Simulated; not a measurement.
Crystal: VO2.

```
V O
1.0
     5.43648    0.00000    0.00000
     0.00000    4.50496    0.00000
    -2.03680    0.00000    5.03763
V O
4 8
Direct
  0.24917 0.00422 0.24518
  0.75083 0.50422 0.25482
  0.75083 0.99578 0.75482
  0.24917 0.49578 0.74518
  0.40081 0.29863 0.10095
  0.59919 0.79863 0.39905
  0.59919 0.70137 0.89905
  0.40081 0.20137 0.60095
  0.10015 0.79831 0.90094
  0.89985 0.29831 0.59906
  0.89985 0.20169 0.09906
  0.10015 0.70169 0.40094
```

The cell is a database's computed one.

```yaml
Program: an electronic-structure code
Task: relaxation of cell and atoms
Functional: PBEsol
Dispersion: D3(BJ)
Potentials_or_basis: built-in PAW
Cutoff: "420 eV (not typed: the program's choice for these potentials)"
k_mesh: 5 × 6 × 5
Occupations: fermi-dirac, width 0.05 eV
Spin: collinear spin, ferromagnetic start
Starting_moments: "[2.0, 2.0, 2.0, 2.0, 0.0, 0.0, 0.0, 0.0, 0.0, 0.0, 0.0, 0.0] μB"
```

At the start: volume 10.28 Å³/atom.

Q: Where does the relaxation end?

A: It ends after 10 steps and the volume is 9.48 Å³/atom (-7.8 %); space group P4_2/mnm (No. 136, to 0.05 Å); moment 3.87 μB per cell.

The path:
```tsv
step	energy change (eV)	largest force (eV/Å)	volume (Å³)
1	0.0000	0.3352	123.38
2	-0.8948	0.5036	117.25
3	-1.1080	0.1102	112.54
4	-1.1268	0.1177	113.80
5	-1.1283	0.0553	113.91
6	-1.1321	0.0061	113.97
7	-1.1324	0.0018	113.93
8	-1.1079	0.0018	113.93
9	-1.1094	0.0014	113.74
10	-1.1084	0.0014	113.74
```

Final structure:
```
V O
1.0
     5.30363    0.00000   -0.21375
     0.00000    4.51560    0.00000
    -2.18510    0.00000    4.83741
V O
4 8
Direct
  0.24998 0.00003 0.24999
  0.75002 0.50003 0.25001
  0.75002 0.99997 0.75001
  0.24998 0.49997 0.74999
  0.39925 0.29828 0.10075
  0.60075 0.79828 0.39925
  0.60075 0.70172 0.89925
  0.39925 0.20172 0.60075
  0.10074 0.79826 0.89925
  0.89926 0.29826 0.60075
  0.89926 0.20174 0.10075
  0.10074 0.70174 0.39925
```

Caveat: the plane-wave basis is chosen anew once the cell has moved, so the energies of steps on either side of that aren't comparable; the pressure holds a Pulay correction of +0.9 GPa for the finite cutoff; the PAW data sets come from PBE, with cores solved anew for the run's functional, which leaves a small shift of forces and pressure.

The PBEsol+D3(BJ) cell relaxation behind this (12 atoms in its input) took 4.1 min on 4 threads of Intel Xeon at 2.5 GHz (Skylake/Cascade Lake), with a peak memory of 1 GiB. Launch command: `dft run input.yaml --threads 4 --pin off --max-ram 11264MiB --backend cpu --events-out ev --progress --plain --runs-dir out`. The host was shared, so the time is rough. The program was a development build.
